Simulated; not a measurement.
**SrHfO3: field gradients at two levels of theory**

Cell: a Materials Project structure (computed, not necessarily an observed phase), atoms as given.

```cif
data_SrHfO3
_symmetry_space_group_name_H-M 'Cmcm'
_symmetry_Int_Tables_number 63
_cell_length_a 8.1114
_cell_length_b 8.2005
_cell_length_c 8.1593
_cell_angle_alpha 90.000
_cell_angle_beta 90.000
_cell_angle_gamma 90.000
loop_
_atom_site_label
_atom_site_type_symbol
_atom_site_symmetry_multiplicity
_atom_site_Wyckoff_symbol
_atom_site_fract_x
_atom_site_fract_y
_atom_site_fract_z
Sr1 Sr 4 c 0.5000 0.5095 0.7500
Sr3 Sr 4 c 0.5000 0.0066 0.7500
Hf Hf 8 d 0.2500 0.7500 0.0000
O9 O 8 g 0.7071 0.7466 0.7500
O13 O 8 f 0.5000 0.2810 0.5419
O17 O 8 e 0.2830 0.0000 0.0000
```

One atom of each set is listed; the run and its k-mesh use a cell of 20 atoms with edges of 5.77, 5.77, 8.16 Å.

First run. All values are calculated (DFT, PBE, plane waves and PAW, scalar-relativistic, 420 eV cutoff, Γ-centred 4×4×3 k-points, Fermi–Dirac smearing 0.02 eV), not measured.

```csv
site,V_zz (10²¹ V/m²),η
Sr1,-7.98,0.53
Sr3,-1.77,0.97
Hf,-1.43,0.03
O9,0.78,0.72
O13,1.06,0.08
O17,-0.97,0.32
```

Second run. The same atoms and settings, except that spin–orbit coupling is included (fully relativistic PAW files).

Task: What does the second run give?

Result: 

| site | V_zz | η | change of V_zz |
| --- | --- | --- | --- |
| Sr1 | -7.98 | 0.53 | 0.00 |
| Sr3 | -1.77 | 0.97 | 0.00 |
| Hf | -1.43 | 0.02 | 0.00 |
| O9 | 0.75 | 0.64 | -0.03 |
| O13 | 1.03 | 0.16 | -0.03 |
| O17 | -0.91 | 0.34 | +0.06 |

The largest change of V_zz is on O17, from -0.97 to -0.91. In per cent, |V_zz| changes by 0 on Sr, 0 on Hf, -6 to -3 on O (all sites that start above 0.5).

At this cell the PBE pressure is 6 GPa, so with PBE the cell would grow if it were relaxed. The entry's cell may itself be off.

Of two timed runs behind this (inputs of 20 atoms), the shorter took 50 s of wall time and the longer 11 min, on one thread of Arm Neoverse V2. Launch command: `dft run input.yaml --threads 1 --pin off --max-ram 3072MiB --backend cpu --events-out ev --progress --plain --runs-dir out`. The hosts were shared, so the times are rough. The program was a development build.
